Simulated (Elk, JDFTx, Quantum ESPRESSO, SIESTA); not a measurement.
One calculation of Bi, 4 ways

```
Bi
1.0
    -1.98143    1.98143    1.98143
     1.98143   -1.98143    1.98143
     1.98143    1.98143   -1.98143
Bi
1
Direct
  0.00000 0.00000 0.00000
```

This isn't the form of Bi at room conditions, which is rhombohedral.

Alike in all runs: task equation of state; functional PBEsol; k mesh 9 × 9 × 9; occupations fermi-dirac, width 0.05 eV; no spin polarisation; no spin-orbit coupling.

```csv
program and potentials,plane-wave cutoff (eV),notes,equilibrium volume (Å³/atom),bulk modulus (GPa)
"SIESTA, files PseudoDojo sr-pbesol-0.4.1-standard, DZP (energy shift 0.003 Ry; two zetas on semicore shells)",-,atomic basis,30.63,60.7
"Quantum ESPRESSO, PseudoDojo 0.4.1 SR PBEsol standard",898,-,30.08,60.7
"JDFTx, PseudoDojo-SR-PBEsol-0.4.1-standard",898,-,30.08,60.6
"Elk, all-electron APW+lo, large basis",-,-,30.08,60.4
```

The equilibrium volume spans 30.08 (Quantum ESPRESSO, PseudoDojo 0.4.1 SR PBEsol standard) to 30.63 Å³/atom (SIESTA, files PseudoDojo sr-pbesol-0.4.1-standard, DZP (energy shift 0.003 Ry; two zetas on semicore shells)), with all-electron results at 30.08. The bulk modulus spans 60.4 (Elk, all-electron APW+lo, large basis) to 60.7 GPa (SIESTA, files PseudoDojo sr-pbesol-0.4.1-standard, DZP (energy shift 0.003 Ry; two zetas on semicore shells)), with all-electron results at 60.4. Rows in atomic bases carry the error of their basis and grid, which can be large. For a metal such a mesh isn't converged, which the comparison doesn't need.

Differences between rows come from potentials, basis sets and numerical settings, since the functional is the same but for its coding. Runs on potential files found faulty are left out.

Wall time: PBEsol equation of state in Quantum ESPRESSO, 84 s on one thread of Arm Neoverse V1. Each time covers all that its run computed. The hosts were shared with other jobs, which can slow a run. The version of Quantum ESPRESSO was 7.5.
